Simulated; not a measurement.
Rough cost of magnetic runs on LaNi (Cmcm), 2 threads of AMD EPYC 7R43 64-Core Processor (Zen 3), on a shared host.

```
La Ni
1.0
     1.90498   -5.45214    0.00000
     1.90498    5.45214    0.00000
     0.00000    0.00000    4.36346
La Ni
2 2
Direct
  0.86654 0.13346 0.75000
  0.13346 0.86654 0.25000
  0.57280 0.42720 0.75000
  0.42720 0.57280 0.25000
```

| run | functional, mesh | k points solved | bands | iterations | wall time (s) | peak memory (GiB) |
| --- | --- | --- | --- | --- | --- | --- |
| PAW: volume scaled by 1.06, no spin polarisation | PBE, 7×7×6 | 64 | 35 | 7 | 5.9 | 0.54 |
| LAPW: free moments | PBE, 7×7×6 | 64 | 59 | 14 | 83 | 1.1 |
| PAW: volume scaled by 0.82 | PBE, 7×7×6 | 64 | 37 | 14 | 23 | 0.65 |
| LAPW: volume scaled by 0.82, no spin polarisation | PBE, 7×7×6 | 64 | 57 | 15 | 63 | 0.73 |
| PAW: volume scaled by 0.94 | PBE, 7×7×6 | 64 | 37 | 13 | 24 | 0.67 |
| PAW: volume scaled by 0.7, start moments a quarter as large | PBE, 7×7×6 | 64 | 36 | 12 | 13 | 0.61 |
| PAW: volume scaled by 0.76 | PBE, 7×7×6 | 64 | 37 | 13 | 16 | 0.64 |
| PAW: volume scaled by 1.12 | PBE, 7×7×6 | 64 | 37 | 15 | 24 | 0.74 |
| PAW: volume scaled by 0.7 | PBE, 7×7×6 | 64 | 37 | 12 | 12 | 0.63 |

(1) Roughly how much dearer is an iteration by LAPW than by PAW among the runs with the first row's mesh and spin treatment (none)?

Runs with the default search for lower states can spend part of their time in further cycles.

Results:

(1) About 5 times (medians of wall time over iterations; times from a shared host are rough).
